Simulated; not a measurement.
# TlI

```
Tl I
1.0
     4.19800    0.00000    0.00000
     0.00000    4.19800    0.00000
     0.00000    0.00000    4.19800
Tl I
1 1
Cartesian
  0.0000 0.0000 0.0000
  2.0990 2.0990 2.0990
```

Atoms are numbered in the order listed.

The cell is COD entry 9008795, as deposited and not checked against the literature; nothing was relaxed.

Spin–orbit coupling is left out, though it moves levels of the heavy atoms by tenths of an eV or more.

Methods: DFT, LDA, all-electron LAPW, scalar-relativistic; DFT, LDA, PAW with the program's default frozen-core files, scalar-relativistic.

For LAPW: a Γ-centred 6×6×6 k mesh, Fermi–Dirac smearing of 0.03 eV, basis error target 0.5 meV/atom, no spin polarisation. PAW takes a cutoff of 420 eV at this cell (files made with PBE, cores remade for this functional). The runs share mesh, smearing and spin set-up. Values come from LAPW unless marked.

```json
{
  "Löwdin charges (with 0.03 e of the cell spilling out of the atomic basis, so their sizes and signs hang on that basis)": "Tl1 0.06, I2 -0.03 e",
  "Volume per atom": "36.99 Å³"
}
```

Give the computed value. Bader charges (from the PAW run).

Tl1 +0.54, I2 -0.54 e.

Give the computed value. Band gap.

1.47 eV, indirect from the line Γ–R (0.5, 0.5, 0.5) to R (0.5, 0.5, 0.5).

Predict this quantity. Smallest direct gap on the path.

1.81 eV.

Give the computed value. Pressure at this cell.

-21.3 kbar.

Time and hardware: of two timed runs behind this (inputs of 2 atoms), the shorter took 13 s of wall time and the longer 29 s, on one thread of Arm Neoverse V2. Launch command: `dft run input.yaml --threads 1 --pin off --max-ram 3072MiB --backend cpu --events-out ev --progress --plain --runs-dir out`. The hosts were shared, and the program was a development build.
